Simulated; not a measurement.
A 6-atom cell of HgO (P3_121) from a materials database, relaxed with r2SCAN+rVV10. The symmetry is P3_121 (No. 152, trigonal); conventional cell a = 3.567 Å, c = 8.743 Å, 16.06 Å³ an atom. Around Hg lie 2 O at 2.04 Å; around O lie 2 Hg at 2.04 Å.

The questions ask for values computed with an electronic-structure code on this geometry. Non-magnetic throughout; all numbers are computed.

Given (12×12×4 mesh): The r2SCAN gap is indirect, 1.59 eV (k = (0, 0.203, -0.396) to Γ), below the direct gap of 1.74 eV at Γ–A (0.20 of the way from Γ).

**Question.** What does PBE+SOC give for the gap (12×12×4 mesh)?

**Answer.** PBE+SOC gives an indirect gap of 1.30 eV, from k = (0, 0.203, -0.396) to k = (-0.073, 0.026, 0); the least direct gap is 1.48 eV at Γ–A (0.20 of the way from Γ). The gap differs by -0.29 eV from r2SCAN's.

**Question.** What does HSE06 give for the gap (6×6×2 mesh)?

**Answer.** With HSE06 the valence top lies at k = (0, 0.203, -0.396) and the conduction bottom at Γ, 2.43 eV higher; the smallest vertical gap, at Γ–A (0.20 of the way from Γ), is 2.62 eV. The gap differs by +0.84 eV from r2SCAN's.

**Question.** What does DDH-PBE0 give for the gap (6×6×2 mesh)?

**Answer.** The DDH-PBE0 gap is indirect, 2.47 eV (k = (0, 0.203, -0.396) to Γ), below the direct gap of 2.64 eV at Γ–A (0.20 of the way from Γ). The share of exact exchange is 0.161. The gap differs by +0.88 eV from r2SCAN's.

**Question.** Estimate the gap with PBE0 on 6×6×2.

**Answer.** PBE0 gives an indirect gap of 3.14 eV, from k = (0, 0.203, -0.396) to Γ; the least direct gap is 3.32 eV at Γ–A (0.20 of the way from Γ). The gap differs by +1.54 eV from r2SCAN's.

**Question.** Roughly how does the cost of the PBE0 run (6×6×2) compare with r2SCAN's (12×12×4)?

**Answer.** About 4 times as much (5 core-minutes against 70 core-seconds, on 4 threads of Arm Neoverse V1 (shared host)).

**Question.** What are ε∞ and the Born charges with PBE?

**Answer.** ε∞: 5.76 along x and y, 7.10 along z. Born charges, averaged over directions: Hg +1.96, O -1.96 e.

Only the levels marked +SOC include spin-orbit coupling.

Where an edge lies off the special points, it is a point of the mesh or the k point where a search put PBE's edge or least direct gap, reused for the other functionals, whose own edges may lie a little apart.

Coordinates of k points refer to the reciprocal vectors of the primitive cell of the runs.

The meshes of the hybrids are coarse, so their gaps aren't converged to the digits shown.

PBE's own run along the path (1.35 eV) came before the search for the edges and missed one, so it isn't listed.
